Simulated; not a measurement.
**ThNi2B2C (I4/mmm): how the settings move a calculation**

Question: which choices in the input matter for ThNi2B2C (I4/mmm)?

Method: reference: DFT PBE, scalar-relativistic, plane waves, PAW.

13 further runs of the same task are left out: 13 set aside as unsound or not needed.

### Step 1. The starting structure

The structure is tetragonal, space group I4/mmm (No. 139). Conventional cell: a = 3.706 Å, b = 3.706 Å, c = 10.101 Å, α = 90.00°, β = 90.00°, γ = 90.00°. B (site symmetry 4mm) has 1 C at 1.51 Å and 4 Ni at 2.11 Å as nearest neighbours. C (site symmetry 4/mmm) is surrounded by 2 B at 1.51 Å. Ni (site symmetry -4m2) has 4 B at 2.11 Å as nearest neighbours. Th (site symmetry 4/mmm) has 4 C at 2.62 Å as nearest neighbours.

As a file:

```
CELL_PARAMETERS angstrom
-1.85298 1.85298 5.05026
1.85298 -1.85298 5.05026
1.85298 1.85298 -5.05026
ATOMIC_POSITIONS crystal
B 0.14927 0.14927 0.00000
B 0.85073 0.85073 0.00000
C 0.00000 0.00000 0.00000
Ni 0.75000 0.25000 0.50000
Ni 0.25000 0.75000 0.50000
Th 0.50000 0.50000 0.00000
```

### Step 2. Reference

Contents of input.yaml:

```yaml
crystal:
  lattice:
    - [-1.8529829594, 1.8529829594, 5.0502607491]
    - [1.8529829594, -1.8529829594, 5.0502607491]
    - [1.8529829594, 1.8529829594, -5.0502607491]
  atoms:
    - { symbol: B, position: [0.1492723196, 0.1492723196, 0.0] }
    - { symbol: B, position: [0.8507276804, 0.8507276804, 0.0] }
    - { symbol: C, position: [0.0, 0.0, 0.0] }
    - { symbol: Ni, position: [0.75, 0.25, 0.5], spin: 0.05 }
    - { symbol: Ni, position: [0.25, 0.75, 0.5], spin: -0.05 }
    - { symbol: Th, position: [0.5, 0.5, 0.0] }
basis:
  ecutwfc: 420
  ecutrho_ratio: 4
kpoints:
  mp_grid: { grid: [10, 10, 10] }
hamiltonian:
  xc: pbe
scf:
  occupations: { method: gaussian, width: 0.05 }
output:
  forces: true
  stress: true
  eigenvalues: true
  populations: true
magnetization:
  spin_polarized: true
relax:
  f_tol: 0.01
  max_steps: 40
  cell: { stress_tol: 0.1, fix: [volume] }
```

Launch:

```bash
$ dft run input.yaml --threads 8 --pin off --max-ram 12288MiB --backend cpu --events-out ev --progress --plain --runs-dir out
```

From the output:

```text
[...]
Basis set: ecut = 420 eV, 1349 PW (Γ), FFT grids on a1+a3, a2+a3, a3, exchange–correlation on 50×50×80 points (8 copies of the dense FFT grid, shifted against one another)
[...]
Magnetic group: BNS 139.538 (UNI 1198), of the structure as read, at distance tolerance 4.1e-5 Å
k-points: 102 of 1000 (time reversal used)
[...]
SCF iter   1: F=—  HF=-25482.245874 eV  |F-HF|=—  |Δ(HF+E_count)|=         —  Δρ=9.02e-2 (↑9.02e-2 ↓9.02e-2)  dr2=2.21e1  dr2_m=2.45e-4  M=-0.000 μB ∫|m|=0.086 μB  β_m=0.30  ethr=3.10e-3  ⟨swp⟩=5.1  Hψ=25901  notcnv=0
[...]
preconditioner: auto → Kerker (q_TF=auto, 2.648 Å⁻¹)  [metal: Δε(μ)=0.001 eV  Ē_g=8.627 eV  σ=0.050 eV  W_gap=0.01  n_scr=24 (ndim 8)  ℏωp=28.2 eV  f_vac=0.000  D(μ)=5.99/eV (n_scr^D=78)]
[...]
SCF iter   2: F=—  HF=-25476.221115 eV  |F-HF|=—  |Δ(HF+E_count)|=    6.02e0  Δρ=3.28e-2 (↑3.28e-2 ↓3.28e-2)  dr2=2.63e0  dr2_m=5.20e-4  M=-0.000 μB ∫|m|=0.072 μB  β_m=0.29  ethr=3.10e-3  ⟨swp⟩=3.1  Hψ=17084  notcnv=0  defer=422
[...]
relax step   1: F+E_penalty+E_count = -25478.86240610 eV  Δ(F+E_penalty+E_count) = +0.000e0 eV  max|allowed force component| = 2.241e-2 eV/Å  Δτ_max = 0.0000 Å  P = -0.028 GPa  Ω = 69.361 Å³  fix = [volume]  reactions: volume -0.028 GPa  (16 SCF iters, dr2 thr
[...]
relax step   2: F+E_penalty+E_count = -25478.86242167 eV  Δ(F+E_penalty+E_count) = -1.557e-5 eV  max|allowed force component| = 1.387e-2 eV/Å  Δτ_max = 0.0005 Å  P = -0.014 GPa  Ω = 69.361 Å³  energy of the carried Pulay correction = -4.649e-17 eV  fix = [volu
[...]
relax step   3: F+E_penalty+E_count = -25478.86243089 eV  Δ(F+E_penalty+E_count) = -9.221e-6 eV  max|allowed force component| = 1.651e-4 eV/Å  Δτ_max = 0.0008 Å  P = +0.006 GPa  Ω = 69.361 Å³  energy of the carried Pulay correction = +4.649e-17 eV  fix = [volu
[...]
SCF iter   6: F=—  HF=-25478.862436 eV  |F-HF|=—  |Δ(HF+E_count)|=  7.28e-12  Δρ=3.53e-7 (↑3.53e-7 ↓3.52e-7)  dr2=2.74e-10  dr2_m=2.26e-16  M=0.000 μB ∫|m|=0.000 μB  β_m=0.90  ethr=1.00e-12  ⟨swp⟩=1.0  Hψ=7344  notcnv=0
SCF iter   7: F=-25478.862436 eV  HF=-25478.862436 eV  |F-HF|=1.49e-10  |Δ(HF+E_count)|=  7.28e-12  Δρ=2.64e-7 (↑2.64e-7 ↓2.63e-7)  dr2=1.54e-10  dr2_m=1.83e-16  M=0.000 μB ∫|m|=0.000 μB  ethr=1.00e-12  ⟨swp⟩=2.6  Hψ=22343  notcnv=0
[...]
relax step   4: F+E_penalty+E_count = -25478.86243649 eV  Δ(F+E_penalty+E_count) = -5.596e-6 eV  max|allowed force component| = 1.491e-4 eV/Å  Δτ_max = 0.0000 Å  P = +0.006 GPa  Ω = 69.361 Å³  fix = [volume]  reactions: volume +0.006 GPa  stress off target by 
[...]
SCF converged after 7 iterations
Magnetization: 0.0000 μB (29.0000 up, 29.0000 down)
[...]
Free energy (F): -25478.862436 eV
[...]
E sigma→0 (E₀):  -25478.860990 eV
[...]
Fermi energy:    16.202559 eV
[...]
  P = ⅓ Tr σ = 0.0058 GPa (0.058 kbar)
[...]
--- Relaxed structure (3 steps of the walk, 3 accepted, 1 SCFs on fresh bases) ---
[...]
```

It took 41 s on 8 threads of Arm Neoverse V1, shared host; peak memory 0.81 GiB.

### Step 3. Changed: xc revpbe, eigensolver.kind davidson

Contents of input.yaml:

```yaml
crystal:
  lattice:
    - [-1.852677561077, 1.852677561077, 5.051925872397]
    - [1.852677561077, -1.852677561077, 5.051925872397]
    - [1.852677561077, 1.852677561077, -5.051925872397]
  atoms:
    - { symbol: B, position: [0.149143117453, 0.149143117453, 3.776270037199e-34] }
    - { symbol: B, position: [0.850856882547, 0.850856882547, 1.07037521381e-33] }
    - { symbol: C, position: [-2.671643363559e-36, -2.282557287593e-36, -1.776262520713e-36] }
    - { symbol: Ni, position: [0.75, 0.25, 0.5], spin: 0.8 }
    - { symbol: Ni, position: [0.25, 0.75, 0.5], spin: -0.8 }
    - { symbol: Th, position: [0.5, 0.5, 7.275536338066e-34] }
basis:
  ecutwfc: 420
  ecutrho_ratio: 4
kpoints:
  mp_grid: { grid: [10, 10, 10] }
hamiltonian:
  xc: revpbe
scf:
  occupations: { method: gaussian, width: 0.05 }
  eigensolver: { kind: davidson }
output:
  forces: true
  stress: true
magnetization:
  spin_polarized: true
```

Launch:

```bash
$ dft run input.yaml --threads 8 --pin off --max-ram 12288MiB --backend cpu --events-out ev --progress --plain --runs-dir out
```

The log of the run, cut to the lines that bear on the results:

```text
Warning: RAYON_NUM_THREADS=8 ignored (pool sized by the plan → 8); use --threads N
[...]
Pseudopotentials: kind: paw
Pseudopotential: B, paw, valence charge 3, recommended cutoff 420 eV (normal), B.paw
Pseudopotential: C, paw, valence charge 4, recommended cutoff 420 eV (normal), C.paw
Pseudopotential: Ni, paw, valence charge 18, recommended cutoff 420 eV (normal), Ni.paw
Pseudopotential: Th, paw, valence charge 12, recommended cutoff 420 eV (normal), Th.paw
Functional definition: revPBE
[...]
Crystal: 6 atoms, lattice volume = 69.361 Å³
Basis set: ecut = 420 eV, 1349 PW (Γ), FFT grids on a1+a3, a2+a3, a3, exchange–correlation on 50×50×80 points (8 copies of the dense FFT grid, shifted against one another)
Bands: 36, of which v1, the nominal top of the filled ones, is band 29 counted from 1 (28 counted from 0)
Symmetry: 8 space group operations
Space group: I-4m2 (ITA 119), of the structure as read, at distance tolerance 4.1e-5 Å
Magnetic group: BNS 139.538 (UNI 1198), of the structure as read, at distance tolerance 4.1e-5 Å
k-points: 102 of 1000 (time reversal used)
[...]
Starting moments: Σ|m| = 1.6 μB on 2 of 6 sites
Starting magnetic order: antiferromagnet; an inversion exchanges its spin sublattices: spin-degenerate at every k-point
[...]
SCF iter   1: F=—  HF=-25504.578350 eV  |F-HF|=—  |Δ(HF+E_count)|=         —  Δρ=9.63e-2 (↑9.63e-2 ↓9.63e-2)  dr2=2.11e1  dr2_m=1.04e0  M=-0.001 μB ∫|m|=0.594 μB  β_m=0.30  ethr=3.83e-2  ⟨swp⟩=2.0  Hψ=36290  notcnv=0
[...]
the search or the solves at the SCF's close seem to have found levels that the self-consistency loop had missed (the run counts 15). By its estimate they hold under 1e-12 electrons; where the run keeps them, the occupations were computed again with them
WARN: the starting moments were not kept: the SCF closed with an absolute magnetisation of 1.5e-5 μB, where they sum to 1.6 μB in size (2 sites). That is at most 0.1 of that sum. Measured as dr2_m measures the in/out step, that magnetisation stands 8.1e-11 eV from none, at or under the [...]
SCF converged after 15 iterations
Magnetization: 0.0000 μB (29.0000 up, 29.0000 down)
Absolute magnetization: 0.0000 μB (∫|ρ↑−ρ↓|, with the PAW one-centre terms)
Spin contamination: 0.0000 ħ² per cell (⟨S²⟩ above its minimum at these occupations)
Per-site moments (μB) at R_I (Å): [(9.964254616839118e-8, 0.6216044783443729), (9.964254617602466e-8, 0.6216044783443729), (-3.062063043418576e-7, 0.6216044783443729), (2.356725661253535e-6, 0.872207109113529), (-3.5650998599276963e-6, 0.872207109113529), (2.807519020566032e-7, 1.0807837151015032)]
Free energy (F): -25501.411356 eV
[...]
E sigma→0 (E₀):  -25501.409887 eV
Entropy (-TS):   -0.002939 eV (-0.490 meV/atom)
Fermi energy:    16.279279 eV
[...]
--- Forces (eV/Å), atoms counted from 1 ---
  atom   1  B      0.00000000     0.00000000     0.03294610
  atom   2  B      0.00000000     0.00000000    -0.03294610
  atom   3  C      0.00000000     0.00000000    -0.00000000
  atom   4  Ni     0.00000000    -0.00000000     0.00000000
  atom   5  Ni    -0.00000000     0.00000000     0.00000000
  atom   6  Th    -0.00000000     0.00000000     0.00000000
[...]
--- Stress (GPa, compression-positive) ---
        2.570411       0.000000      -0.000000
        0.000000       2.570411      -0.000000
       -0.000000       0.000000       2.990463
  P = ⅓ Tr σ = 2.7104 GPa (27.104 kbar)
--- Band table (eV; the first three rows and the last of 204) ---
[...]
```

Wall time 60 s (8 threads of Arm Neoverse V1, shared host); peak memory 0.79 GiB.

A change of functional puts the total energy on another scale; the pressure goes from 0.0 to 2.7 GPa and the largest force goes from 0.00 to 0.03 eV/Å. At this fixed cell a higher pressure means that this functional prefers a larger volume than the reference.

### Step 4. Changing settings: mp_grid.grid [8, 8, 8]

Contents of input.yaml:

```yaml
crystal:
  lattice:
    - [-1.852677561077, 1.852677561077, 5.051925872397]
    - [1.852677561077, -1.852677561077, 5.051925872397]
    - [1.852677561077, 1.852677561077, -5.051925872397]
  atoms:
    - { symbol: B, position: [0.149143117453, 0.149143117453, 3.776270037199e-34] }
    - { symbol: B, position: [0.850856882547, 0.850856882547, 1.07037521381e-33] }
    - { symbol: C, position: [-2.671643363559e-36, -2.282557287593e-36, -1.776262520713e-36] }
    - { symbol: Ni, position: [0.75, 0.25, 0.5], spin: 0.8 }
    - { symbol: Ni, position: [0.25, 0.75, 0.5], spin: -0.8 }
    - { symbol: Th, position: [0.5, 0.5, 7.275536338066e-34] }
basis:
  ecutwfc: 420
  ecutrho_ratio: 4
kpoints:
  mp_grid: { grid: [8, 8, 8] }
hamiltonian:
  xc: pbe
scf:
  occupations: { method: gaussian, width: 0.05 }
output:
  forces: true
  stress: true
  write_density: true
  write_potential: true
  elf: true
  volumetric_format: npy
magnetization:
  spin_polarized: true
```

Launch:

```bash
$ dft run input.yaml --threads 8 --pin off --max-ram 12288MiB --backend cpu --events-out ev --progress --plain --runs-dir out
```

The log of the run, cut to the lines that bear on the results:

```text
Warning: RAYON_NUM_THREADS=8 ignored (pool sized by the plan → 8); use --threads N
[...]
[... 5 set-up lines as earlier in the session ...]
Functional definition: PBE
[...]
Crystal: 6 atoms, lattice volume = 69.361 Å³
Basis set: ecut = 420 eV, 1349 PW (Γ), exchange–correlation on 80×80×80 points (8 copies of the dense FFT grid, shifted against one another)
Bands: 36, of which v1, the nominal top of the filled ones, is band 29 counted from 1 (28 counted from 0)
[... 2 set-up lines as earlier in the session ...]
Magnetic group: BNS 139.538 (UNI 1198), of the structure as read, at distance tolerance 4.1e-5 Å
k-points: 59 of 512 (time reversal used)
[...]
WARN: the starting moments were not kept: the SCF closed with an absolute magnetisation of 1.0e-6 μB, where they sum to 1.6 μB in size (2 sites). That is at most 0.1 of that sum. Measured as dr2_m measures the in/out step, that magnetisation stands 7.0e-13 eV from none, at or under the [...]
Spin contamination: 0.0000 ħ² per cell (⟨S²⟩ above its minimum at these occupations)
Per-site moments (μB) at R_I (Å): [(-2.0761313215565645e-9, 0.6216044783443729), (-2.076131303675953e-9, 0.6216044783443729), (1.363885336233955e-9, 0.6216044783443729), (3.61837688979217e-7, 0.872207109113529), (-3.3895530627260843e-7, 0.872207109113529), (5.350078199860106e-10, [...]
Free energy (F): -25478.856025 eV
[...]
E sigma→0 (E₀):  -25478.853618 eV
Entropy (-TS):   -0.004814 eV (-0.802 meV/atom)
Fermi energy:    16.218278 eV
[...]
--- Forces (eV/Å), atoms counted from 1 ---
  atom   1  B     -0.00000000     0.00000000     0.09819516
  atom   2  B      0.00000000     0.00000000    -0.09819516
  atom   3  C     -0.00000000     0.00000000     0.00000000
  atom   4  Ni     0.00000000     0.00000000    -0.00000000
  atom   5  Ni    -0.00000000     0.00000000    -0.00000000
  atom   6  Th     0.00000000     0.00000000    -0.00000000
[...]
--- Stress (GPa, compression-positive) ---
       -0.159598       0.000000      -0.000000
        0.000000      -0.159598       0.000000
       -0.000000       0.000000       0.797890
  P = ⅓ Tr σ = 0.1596 GPa (1.596 kbar)
--- Band table (eV; the first three rows and the last of 118) ---
[...]
```

It took 25 s on 8 threads of Arm Neoverse V1, shared host; peak memory 0.74 GiB.

Changing the k-point mesh moves the energy by +1.1 meV/atom, and the largest force goes from 0.00 to 0.10 eV/Å. Sampling errors of the energy have no fixed sign.

### Step 5. Changing settings: chi_scale 0.1

Contents of input.yaml:

```yaml
crystal:
  lattice:
    - [-1.852677561077, 1.852677561077, 5.051925872397]
    - [1.852677561077, -1.852677561077, 5.051925872397]
    - [1.852677561077, 1.852677561077, -5.051925872397]
  atoms:
    - { symbol: B, position: [0.149143117453, 0.149143117453, 3.776270037199e-34] }
    - { symbol: B, position: [0.850856882547, 0.850856882547, 1.07037521381e-33] }
    - { symbol: C, position: [-2.671643363559e-36, -2.282557287593e-36, -1.776262520713e-36] }
    - { symbol: Ni, position: [0.75, 0.25, 0.5], spin: 0.8 }
    - { symbol: Ni, position: [0.25, 0.75, 0.5], spin: -0.8 }
    - { symbol: Th, position: [0.5, 0.5, 7.275536338066e-34] }
basis:
  ecutwfc: 420
  ecutrho_ratio: 4
kpoints:
  mp_grid: { grid: [10, 10, 10] }
hamiltonian:
  xc: pbe
scf:
  occupations: { method: gaussian, width: 0.05 }
  initial_density: { chi_scale: 0.1 }
output:
  forces: true
  stress: true
magnetization:
  spin_polarized: true
```

Launch:

```bash
$ dft run input.yaml --threads 8 --pin off --max-ram 12288MiB --backend cpu --events-out ev --progress --plain --runs-dir out
```

The log of the run, cut to the lines that bear on the results:

```text
Warning: RAYON_NUM_THREADS=8 ignored (pool sized by the plan → 8); use --threads N
[...]
[... 6 set-up lines as earlier in the session ...]
[...]
Crystal: 6 atoms, lattice volume = 69.361 Å³
Basis set: ecut = 420 eV, 1349 PW (Γ), FFT grids on a1+a3, a2+a3, a3, exchange–correlation on 50×50×80 points (8 copies of the dense FFT grid, shifted against one another)
Bands: 36, of which v1, the nominal top of the filled ones, is band 29 counted from 1 (28 counted from 0)
[... 2 set-up lines as earlier in the session ...]
Magnetic group: BNS 139.538 (UNI 1198), of the structure as read, at distance tolerance 4.1e-5 Å
[...]
WARN: the starting moments were not kept: the SCF closed with an absolute magnetisation of 1.3e-6 μB, where they sum to 1.6 μB in size (2 sites). That is at most 0.1 of that sum. Measured as dr2_m measures the in/out step, that magnetisation stands 5.1e-13 eV from none, at or under the [...]
Spin contamination: 0.0000 ħ² per cell (⟨S²⟩ above its minimum at these occupations)
Per-site moments (μB) at R_I (Å): [(1.7024579726380872e-9, 0.6216044783443729), (1.7024580085688538e-9, 0.6216044783443729), (2.986381293746651e-9, 0.6216044783443729), (1.9882131318768453e-7, 0.872207109113529), (-2.451626030260593e-7, 0.872207109113529), (-1.0013949672196257e-9, [...]
Free energy (F): -25478.862436 eV
[...]
E sigma→0 (E₀):  -25478.860990 eV
Entropy (-TS):   -0.002893 eV (-0.482 meV/atom)
Fermi energy:    16.202549 eV
[...]
--- Forces (eV/Å), atoms counted from 1 ---
  atom   1  B      0.00000000     0.00000000     0.00016687
  atom   2  B      0.00000000     0.00000000    -0.00016687
  atom   3  C     -0.00000000     0.00000000     0.00000000
  atom   4  Ni     0.00000000     0.00000000    -0.00000000
  atom   5  Ni    -0.00000000    -0.00000000    -0.00000000
  atom   6  Th     0.00000000     0.00000000     0.00000000
[...]
--- Stress (GPa, compression-positive) ---
        0.006643       0.000000      -0.000000
        0.000000       0.006643       0.000000
       -0.000000       0.000000       0.005029
  P = ⅓ Tr σ = 0.0061 GPa (0.061 kbar)
--- Band table (eV; the first three rows and the last of 204) ---
[...]
```

It took 33 s on 8 threads of Arm Neoverse V1, shared host; peak memory 0.92 GiB.

The changed start doesn't alter the result here (within 0.5 meV/atom).

### Step 6. Side by side

```csv
run,ending,energy change,pressure (GPa),gap (eV),force (eV/Å),cycles,time
reference,converged,0,0.0,0.00,0.00,-,41 s
"1: xc revpbe, eigensolver.kind davidson",converged,not comparable,2.7,0.00,0.03,15,60 s
"2: mp_grid.grid [8, 8, 8]",converged,+1.1 meV/atom,0.2,0.00,0.10,15,25 s
3: chi_scale 0.1,converged,0.0 meV/atom,0.0,0.00,0.00,14,33 s
```

Times don't compare one to one where runs were asked for different outputs or read a saved state (see the inputs); cycles may leave out searches for a lower state.

What this shows: Of the converged runs whose energies compare with the reference's, «mp_grid.grid [8, 8, 8]» moves the energy most (+1.1 meV/atom) and «chi_scale 0.1» least (0.0 meV/atom).
